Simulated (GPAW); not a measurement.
Runs of GPAW 26.7.0 on Cd2SeS. The structure is trigonal, space group P3m1 (No. 156). Conventional cell: a = 4.298 Å, b = 4.298 Å, c = 7.008 Å, α = 90.00°, β = 90.00°, γ = 120.00°. Cd (site symmetry 3m) has 3 S at 2.60 Å and 1 Se at 2.69 Å as nearest neighbours. Cd (site symmetry 3m) is surrounded by 1 S at 2.58 Å and 3 Se at 2.66 Å. Se (site symmetry 3m) has 4 Cd at 2.66 to 2.69 Å as nearest neighbours. S (site symmetry 3m) has 4 Cd at 2.58 to 2.60 Å as nearest neighbours. The cell comes from a database or a generator and needn't be the stable form of this composition.

```tsv
task	level	potentials or basis	cell	k mesh	band path	band points	gap on the mesh (eV)	pressure (GPa)	largest force (eV/Å)
single point	PBE	GPAW PAW data sets (gpaw-data 1.2.1), pw	atoms moved at random, drawn with an rms of 0.05 Å	7 × 7 × 4	-	-	0.68	-0.4	0.43
band structure	r2SCAN	GPAW PAW data sets (gpaw-data 1.2.1), pw	as given	6 × 6 × 3	GMKGALHA,LM,KH	80	(a)	(b)	0.02
single point	TB-mBJ	GPAW PAW data sets for LDA (gpaw-data 1.2.1), pw	as given	6 × 6 × 4	-	-	2.06	-	-
single point	PBE	GPAW PAW data sets (gpaw-data 1.2.1), pw	as given	7 × 7 × 4	-	-	0.67	-0.5	0.04
```

Alike in all rows: no spin polarisation; cutoff (eV) 600; smearing fermi-dirac 0.05 eV.

Q: Fill in the values left out.

A: (a) 1.12; (b) -1.8.

Caveats: the PAW data sets were made with another functional, which shifts forces and pressure a little (some runs); a model potential gives levels but no total energy (some runs).

A k mesh can miss the band edges, and the runs leave out spin-orbit coupling on Cd, Se.

Wall time of the runs with 4 atoms in the input: PBE single point (2 runs), 53 s to 2.9 min each; TB-mBJ single point, 3.2 min; r2SCAN band structure, 7.2 min. They ran on one thread of Arm Neoverse V2. Each time covers all that its run computed. The hosts were shared, so the times are rough.
